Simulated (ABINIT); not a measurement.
The system is Sn2Ir.

```
Ir Sn
1.0
     0.00000    3.16900    3.16900
     3.16900    0.00000    3.16900
     3.16900    3.16900    0.00000
Ir Sn
1 2
Direct
  0.00000 0.00000 0.00000
  0.75000 0.75000 0.75000
  0.25000 0.25000 0.25000
```

Base run:

* Program: ABINIT 10.8.3 (patched build)
* Functional: BLYP
* Potentials or basis: JTH PAW PBE v2.0
* Cutoff: 707 eV
* k mesh: 7 × 7 × 7
* Occupations: fermi-dirac, width 0.05 eV
* Spin: no spin polarisation

Its results: band gap on the k mesh none (metal or under the smearing width); pressure 12.4 GPa.

Question: The run is repeated on the same cell with these changes: functional from BLYP to AM05. What comes out?

Answer: Band gap on the k mesh none (metal or under the smearing width); pressure -0.7 GPa.

AM05 binds more tightly than BLYP, so the same cell stands under less pressure.

Caveats: the PAW data sets were made with another functional, which shifts forces and pressure a little; spin-orbit coupling is left out, which moves the levels of the heavy elements.

Wall times with 3 atoms in the input: BLYP band structure, 4.2 min; AM05 band structure, 4.3 min. They ran on one thread of Arm Neoverse V2. Launch command: `abinit run.abi > log 2>&1`. The times give a sense of scale, and aren't a controlled comparison. The hosts were shared with other jobs.
